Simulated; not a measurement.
Crystal: KCoF3.

```
Co K F
1.0
     4.07100    0.00000    0.00000
     0.00000    4.07100    0.00000
     0.00000    0.00000    4.07100
Co K F
1 1 3
Direct
  0.50000 0.50000 0.50000
  0.00000 0.00000 0.00000
  0.50000 0.50000 0.00000
  0.50000 0.00000 0.50000
  0.00000 0.50000 0.50000
```

Base run:

```yaml
Program: an electronic-structure code
Functional: PBE
Potentials_or_basis: built-in PAW
Cutoff: "420 eV (not typed: the program's choice for these potentials)"
k_mesh: 6 × 6 × 6
Occupations: fermi-dirac, width 0.05 eV
Spin: collinear spin, ferromagnetic start
Starting_moments: "[2.5, 0.0, 0.0, 0.0, 0.0] μB"
Fixed_moment: 2.5 μB
```

Its results: pressure 0.7 GPa; site moments Co +2.19; K -0.00; F +0.06 μB.

Task: The run is repeated on the same cell with these changes: fixed moment from 2.5 μB to 2 μB; moments at the start from [2.5, 0.0, 0.0, 0.0, 0.0] to [2.0, 0.0, 0.0, 0.0, 0.0]. What comes out?

Result: Pressure -0.6 GPa; site moments Co +1.79; K -0.00; F +0.03 μB.

Caveats: the total moment is fixed, so each spin has its own Fermi level; a cell with one magnetic atom can't hold antiferromagnetic order, which such compounds often take; the thresholds are loose for stress.

Of two timed runs behind this (PBE single point; inputs of 5 atoms), the shorter took 5.6 s of wall time and the longer 5.9 s, on 2 threads of Intel Xeon Platinum 8259CL (Skylake/Cascade Lake). The hosts were shared, and the program was a development build.
